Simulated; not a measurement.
## How much do the gradients of NaCaVO4 depend on the method?

Cell: a Materials Project structure (computed, not necessarily an observed phase).

Space group Cmcm (No. 63); a = 6.1130, b = 9.4997, c = 7.1110 Å.

```csv
site,Wyckoff,site symmetry,x,y,z
Na,4b,2/m..,0.5000,0.0000,0.5000
Ca,4c,m2m,0.5000,0.6728,0.7500
V,4c,m2m,0.5000,0.3525,0.7500
O7,8g,..m,0.2232,0.9678,0.7500
O8,8f,m..,0.5000,0.2468,0.5509
```

One atom of each set is listed; the run and its k-mesh use a cell of 14 atoms with edges of 5.65, 5.65, 7.11 Å.

First run. Level of theory: DFT, PBE, plane waves and PAW, scalar-relativistic, 420 eV cutoff, Γ-centred 5×5×3 k-points, Fermi–Dirac smearing 0.02 eV.

```json
{"site": "Na", "V_zz (10²¹ V/m²)": "-0.49", "η": "0.07"}
{"site": "Ca", "V_zz (10²¹ V/m²)": "-4.70", "η": "0.73"}
{"site": "V", "V_zz (10²¹ V/m²)": "2.38", "η": "0.13"}
{"site": "O7", "V_zz (10²¹ V/m²)": "-1.75", "η": "0.64"}
{"site": "O8", "V_zz (10²¹ V/m²)": "1.45", "η": "0.71"}
```

Second run. The same atoms and settings, except that the functional is r2SCAN and the cutoff is 500 eV.

Task: What does the second run give?

Result: 

| site | V_zz | η | change of V_zz |
| --- | --- | --- | --- |
| Na | -0.52 | 0.08 | -0.03 |
| Ca | -4.86 | 0.75 | -0.16 |
| V | 2.41 | 0.15 | +0.03 |
| O7 | -1.80 | 0.84 | -0.05 |
| O8 | 1.71 | 0.67 | +0.26 |

The largest change of V_zz is on O8, from 1.45 to 1.71. In per cent, |V_zz| changes by +4 on Ca, +1 on V, +3 to +18 on O (all sites that start above 0.5). Where |V_zz| stays above 0.1, η moves most on O7, from 0.64 to 0.84.

For the first run: The largest force is 0.8 eV/Å, so the atoms aren't at the calculated equilibrium and relaxing them would move these values.
For the second run: At this cell the r2SCAN pressure is -6 GPa, so with r2SCAN the cell would shrink if it were relaxed. The entry's cell may itself be off. The largest force is 1.1 eV/Å, so the atoms aren't at the calculated equilibrium and relaxing them would move these values.

Of two timed runs behind this (inputs of 14 atoms), the shorter needed 8.9 s of wall time and the longer 21 s, on one thread of AMD EPYC 9R45 (Zen 5). Launch command: `dft run input.yaml --threads 1 --pin off --max-ram 2560MiB --backend cpu --events-out ev --progress --plain --runs-dir out`. The hosts were shared, so the times are rough. The program was a development build.
